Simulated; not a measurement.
All numbers below come from DFT PBE+D3(BJ), scalar-relativistic, plane waves, PAW. All cells share a 420 eV cutoff and Γ-centred k meshes spaced at most about 0.3 Å⁻¹ (2π included). No spin polarisation.

Temperature and zero-point effects are left out.

Two relaxed structures of Al2O3:

A.

```
Al O
1.0
     3.03806    0.00000    0.00000
     0.00000    8.98245    0.00000
     0.00000    0.00000    3.52365
Al O
4 6
Cartesian
  0.0000 7.0298 0.8279
  0.0000 1.9526 0.8279
  1.5190 4.4912 1.7474
  1.5190 0.0000 2.6009
  1.5190 2.8765 0.8783
  1.5190 0.0000 0.8397
  0.0000 4.4912 2.5525
  1.5190 6.1060 0.8783
  0.0000 7.7020 2.6041
  0.0000 1.2804 2.6041
```

B.

```
Al O
1.0
     2.38990    1.37981    4.34603
    -2.38990    1.37981    4.34603
     0.00000   -2.75962    4.34603
Al O
4 6
Direct
  0.64790 0.64790 0.64790
  0.85210 0.85210 0.85210
  0.14790 0.14790 0.14790
  0.35210 0.35210 0.35210
  0.44360 0.05640 0.75000
  0.94360 0.25000 0.55640
  0.05640 0.75000 0.44360
  0.75000 0.44360 0.05640
  0.25000 0.55640 0.94360
  0.55640 0.94360 0.25000
```

Problem. Which form is favoured at zero pressure, and by what margin per atom?

Solution. B is lower, by 140 meV/atom. A has space group Pmm2 (No. 25), 9.6 Å³/atom and a gap of 3.80 eV on its mesh; B has the corundum type, space group R-3c (No. 167), 8.6 Å³/atom and a gap of 6.07 eV. Counting O atoms around Al (those within 1.25 times the shortest such distance or 1.15 times the sum of covalent radii; a plus sign parts nearer from farther groups; a slash parts the counts of unlike sites), A has Al 4/2+4 and B has Al 6. The denser one is the lower, and pressure would at first widen the difference. In A, Al on a site of symmetry m has 4 O at 1.78–1.90 Å; Al on a site of symmetry mm2 is surrounded by 2 O at 1.72 Å and 2 O at 1.83 Å; O on a site of symmetry m has 3 Al at 1.78–1.83 Å; 4 more sites not described. In B, Al is surrounded by 3 O at 1.86 Å and 3 O at 1.98 Å; O has 2 Al at 1.86 Å and 2 Al at 1.98 Å. Origin: A, reached from a cell as deposited in COD (its symmetry changed); B, reached from a Materials Project cell.

Kohn–Sham gaps at this level usually fall short of measured ones.
